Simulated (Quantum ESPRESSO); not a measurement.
A run of Quantum ESPRESSO 7.5:

The input pw.in:

```
&CONTROL
  calculation = 'scf'
  prefix = 'pwscf'
  outdir = './tmp'
  pseudo_dir = './pseudo'
  tprnfor = .true.
  tstress = .true.
  disk_io = 'low'
/
&SYSTEM
  ibrav = 0
  A = 6.44029404
  nat = 4
  ntyp = 3
  ecutwfc = 90
  nbnd = 72
  occupations = 'smearing'
  smearing = 'fd'
  degauss = 0.00367493
  noncolin = .true.
  lspinorb = .true.
  starting_magnetization(1) = 0
  starting_magnetization(2) = 0.1875
  angle1(2) = 0
  angle2(2) = 0
  starting_magnetization(3) = 0
/
&ELECTRONS
  conv_thr = 8d-10
  electron_maxstep = 120
  mixing_beta = 0.3
/
ATOMIC_SPECIES
Ag   107.8682 Ag.upf
Fe    55.8450 Fe.upf
O     15.9990 O.upf
CELL_PARAMETERS alat
   0.2359441961    0.1362224451    0.9621713897
  -0.2359441961    0.1362224451    0.9621713897
   0.0000000000   -0.2724448903    0.9621713897
ATOMIC_POSITIONS alat
Ag     0.0000000000    0.0000000000    0.0000000000
Fe     0.0000000000    0.0000000000    1.4432570846
O      0.0000000000    0.0000000000    2.5655337936
O      0.0000000000    0.0000000000    0.3209803756
K_POINTS automatic
4 4 4 0 0 0
```

Contents of bands.in:

```
&CONTROL
  calculation = 'bands'
  prefix = 'pwscf'
  outdir = './tmp'
  pseudo_dir = './pseudo'
  disk_io = 'low'
  verbosity = 'high'
/
&SYSTEM
  ibrav = 0
  A = 6.44029404
  nat = 4
  ntyp = 3
  ecutwfc = 90
  nbnd = 72
  occupations = 'smearing'
  smearing = 'fd'
  degauss = 0.00367493
  noncolin = .true.
  lspinorb = .true.
  starting_magnetization(1) = 0
  starting_magnetization(2) = 0.1875
  angle1(2) = 0
  angle2(2) = 0
  starting_magnetization(3) = 0
/
&ELECTRONS
  conv_thr = 1d-08
  electron_maxstep = 120
  mixing_beta = 0.3
  diago_full_acc = .true.
/
ATOMIC_SPECIES
Ag   107.8682 Ag.upf
Fe    55.8450 Fe.upf
O     15.9990 O.upf
CELL_PARAMETERS alat
   0.2359441961    0.1362224451    0.9621713897
  -0.2359441961    0.1362224451    0.9621713897
   0.0000000000   -0.2724448903    0.9621713897
ATOMIC_POSITIONS alat
Ag     0.0000000000    0.0000000000    0.0000000000
Fe     0.0000000000    0.0000000000    1.4432570846
O      0.0000000000    0.0000000000    2.5655337936
O      0.0000000000    0.0000000000    0.3209803756
K_POINTS crystal
60
 0.0000000000  0.0000000000  0.0000000000 1
 0.0555555556  0.0000000000  0.0000000000 1
 0.1111111111  0.0000000000  0.0000000000 1
 0.1666666667  0.0000000000  0.0000000000 1
 0.2222222222  0.0000000000  0.0000000000 1
 0.2777777778  0.0000000000  0.0000000000 1
 0.3333333333  0.0000000000  0.0000000000 1
 0.3888888889  0.0000000000  0.0000000000 1
 0.4444444444  0.0000000000  0.0000000000 1
 0.5000000000  0.0000000000  0.0000000000 1
 0.5000000000  0.0360059163 -0.0360059163 1
 0.5000000000  0.0720118327 -0.0720118327 1
 0.5000000000  0.1080177490 -0.1080177490 1
 0.5000000000  0.1440236653 -0.1440236653 1
 0.5000000000  0.1800295817 -0.1800295817 1
 0.8199704183  0.5000000000  0.1800295817 1
 0.7879733765  0.5000000000  0.2120266235 1
 0.7559763347  0.5000000000  0.2440236653 1
 0.7239792928  0.5000000000  0.2760207072 1
 0.6919822510  0.5000000000  0.3080177490 1
 0.6599852092  0.5000000000  0.3400147908 1
 0.6279881673  0.5000000000  0.3720118327 1
 0.5959911255  0.5000000000  0.4040088745 1
 0.5639940837  0.5000000000  0.4360059163 1
 0.5319970418  0.5000000000  0.4680029582 1
 0.5000000000  0.5000000000  0.5000000000 1
 0.3333333333  0.3333333333  0.3333333333 1
 0.1666666667  0.1666666667  0.1666666667 1
 0.0000000000  0.0000000000  0.0000000000 1
 0.0309104355  0.0000000000 -0.0309104355 1
 0.0618208711  0.0000000000 -0.0618208711 1
 0.0927313066  0.0000000000 -0.0927313066 1
 0.1236417421  0.0000000000 -0.1236417421 1
 0.1545521777  0.0000000000 -0.1545521777 1
 0.1854626132  0.0000000000 -0.1854626132 1
 0.2163730487  0.0000000000 -0.2163730487 1
 0.2472834842  0.0000000000 -0.2472834842 1
 0.2781939198  0.0000000000 -0.2781939198 1
 0.3091043553  0.0000000000 -0.3091043553 1
 0.3400147908  0.0000000000 -0.3400147908 1
 0.6599852092  0.3400147908  0.0000000000 1
 0.6279881673  0.3720118327  0.0000000000 1
 0.5959911255  0.4040088745  0.0000000000 1
 0.5639940837  0.4360059163  0.0000000000 1
 0.5319970418  0.4680029582  0.0000000000 1
 0.5000000000  0.5000000000  0.0000000000 1
 0.6599852092  0.6599852092  0.1800295817 1
 0.6439866883  0.6439866883  0.2120266235 1
 0.6279881673  0.6279881673  0.2440236653 1
 0.6119896464  0.6119896464  0.2760207072 1
 0.5959911255  0.5959911255  0.3080177490 1
 0.5799926046  0.5799926046  0.3400147908 1
 0.5639940837  0.5639940837  0.3720118327 1
 0.5479955628  0.5479955628  0.4040088745 1
 0.5319970418  0.5319970418  0.4360059163 1
 0.5159985209  0.5159985209  0.4680029582 1
 0.5000000000  0.5000000000  0.5000000000 1
 0.5000000000  0.0000000000  0.0000000000 1
 0.6599852092  0.1700073954  0.1700073954 1
 0.8199704183  0.3400147908  0.3400147908 1
```

Potentials or basis: PseudoDojo 0.4 FR PBE standard.

Command:

```sh
$ OMP_NUM_THREADS=1 pw.x -in pw.in > pw.out
$ OMP_NUM_THREADS=1 pw.x -in bands.in > bands.out
```

Hardware: 1 thread of AMD EPYC 7B13 (Zen 3), on a shared host.

How long does it take, and how much memory?

Run time: 31 min on 1 thread of AMD EPYC 7B13 (Zen 3), with other jobs on the host, peak memory 0.78 GiB. Counts: scf iterations 20, k pools 1, bands 72, k points 13, g dense 38669.
